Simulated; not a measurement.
## ZrN: from pressures at one cell to lattice constants

Space group Fm-3m (No. 225). a = 4.568 Å, b = 4.568 Å, c = 4.568 Å, α = 90.00°, β = 90.00°, γ = 90.00°
```csv
atom,site,symmetry,x,y,z
Zr,4a,m-3m,0.0000,0.0000,0.0000
N,4b,m-3m,0.5000,0.0000,0.0000
```

The runs use the primitive cell with vectors (0.000, 2.284, 2.284), (2.284, 0.000, 2.284), (2.284, 2.284, 0.000) Å, to which the k mesh refers.

The cell is COD entry 4303945, as deposited and not checked against the literature; nothing was relaxed.

Spin polarisation is left out, and whether a magnetic state lies lower isn't shown here.

All-electron LAPW, scalar-relativistic.

Settings: a Γ-centred 9×9×9 k mesh, Fermi–Dirac smearing of 0.01 eV, basis error target 0.25 meV/atom, no spin polarisation.

With PBE, a Birch–Murnaghan fit over five volumes gives V0 = 12.13 Å³/atom, B0 = 249.0 GPa and B0′ = 4.30. At the listed cell (11.92 Å³/atom) the functionals give these pressures:

| functional | P (GPa) |
| --- | --- |
| PBE | 4.48 |
| LDA | -7.65 |
| PBEsol | -2.78 |
| r²SCAN | 3.08 |

Q: Taking the stiffness at this cell, B = B0 + B0′P = 268.2 GPa, to hold for all functionals, estimate each one's zero-pressure volume for this shape.

A: Murnaghan's form from the cell, V0 = V (1 − B0′P/B)^(−1/B0′), gives LDA 11.60, PBEsol 11.80, r²SCAN 12.06 Å³/atom, against 12.13 for PBE; in length, LDA -1.5 %, PBEsol -0.9 %, r²SCAN -0.2 % from PBE. Each functional's own stiffness differs, by 20 to 30 % at times, and the shifts of volume are uncertain by as much.

Q: A second r²SCAN run at V/V(cell) = 1.04 gives -6.86 GPa. Use both r²SCAN points to improve its estimate.

A: The mean modulus over that step is −ΔP/Δln V = 254 GPa. A Murnaghan curve with the same B0′ through both points has B0 = 262 GPa and V0 = 12.06 Å³/atom, which confirms the first estimate of 12.06.

Cost: 15 timed runs behind this (inputs of 2 atoms) took 6.6 to 24 s of wall time each (median 9.4 s), on one thread of Arm Neoverse V2 (where recorded). Some hosts were shared, and the program was a development build.
